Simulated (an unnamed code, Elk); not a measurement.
Core holes on B in Be₂B

```
Be B
1.0
     0.00000    2.33500    2.33500
     2.33500    0.00000    2.33500
     2.33500    2.33500    0.00000
Be B
2 1
Direct
  0.25000 0.25000 0.25000
  0.75000 0.75000 0.75000
  0.00000 0.00000 0.00000
```

The cell is entry 9009052 of the Crystallography Open Database, unrelaxed.

Computed with Elk 11.2.3 (with local patches); functional PBE, scalar-relativistic. Settings: a Γ-centred 9×9×9 k mesh, Fermi–Dirac smearing of 0.082 eV, R·Kmax = 7, lmax = 8, sphere radii Be 1.81, B 1.81 bohr, no spin polarisation. Methods: all-electron APW+lo with Dirac cores.

Elk's basis wasn't converged run by run.

Part or all of an electron is taken from a core state of atom 3 (B) and put into the lowest empty bands, so the cell stays neutral. The hole repeats at 3.3 Å and is shared by both spins, which makes its energy higher than that of a spin-polarised hole, most of all for deep s shells.

PAW puts the pressure of this cell at -8.49 GPa.

```csv
hole,ground-state level below the Fermi level (eV),ΔE per electron (eV),level below the new Fermi level (eV),valence charge drawn into the sphere (e)
0.50 in 1s,172.11,181.78,191.42,?
1.00 in 1s,172.11,191.28,?,1.162
```

What belongs in the row "1.00 in 1s", column "level below the new Fermi level (eV)"?

211.39.

What belongs in the row "0.50 in 1s", column "valence charge drawn into the sphere (e)"?

0.550.

Which two entries should agree by Slater's transition-state argument, and do they?

The level at half a hole and the energy of the whole hole: 191.42 against 191.28 eV, a difference of 0.13 eV. The whole hole costs 19.2 eV more than the depth of the ground-state level.

What does the unnamed code give on PAW files with a hole dataset, in the same cell and mesh (cutoff 420 eV, files made under PBE, valence with spin)?

1s 185.41 eV. The two programs treat the hole's spin and the core's relativity in different ways, so their absolute values needn't agree.

Wall-clock times with 3 atoms in the input: unnamed code, 2.5 s, on one thread of Intel Xeon 6975P-C (Granite Rapids). The hosts were shared, so the times are rough. The unnamed code was a development build.
